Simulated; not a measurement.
The system is NbRh.

```
CELL_PARAMETERS angstrom
2.84200 0.00000 0.00000
0.00000 2.84200 0.00000
0.00000 0.00000 3.80900
ATOMIC_POSITIONS crystal
Rh 0.50000 0.50000 0.50000
Nb 0.00000 0.00000 0.00000
```

Base run:

```yaml
Program: an electronic-structure code
Functional: PBEsol
Potentials_or_basis: all-electron LAPW, non-relativistic
Cutoff: 248 eV (chosen from the basis error)
Basis_error_allowed: 0.001 eV/atom
k_mesh: 9 × 9 × 7
Occupations: fermi-dirac, width 0.05 eV
Spin: no spin polarisation
```

Its results: pressure 3.8 GPa.

**Question.** The run is repeated on the same cell with these changes: potentials or basis from all-electron LAPW, non-relativistic to all-electron LAPW, inner shells corrected to Dirac's equation. What comes out?

**Answer.** Pressure -1.0 GPa.

Caveats: relativity is left out, which matters for the heavier elements (some runs).

Of two timed runs behind this (PBEsol band structure; inputs of 2 atoms), the shorter took 23 s of wall time and the longer 24 s, on one thread of Arm Neoverse V2. The hosts were shared with other jobs. The program was a development build.
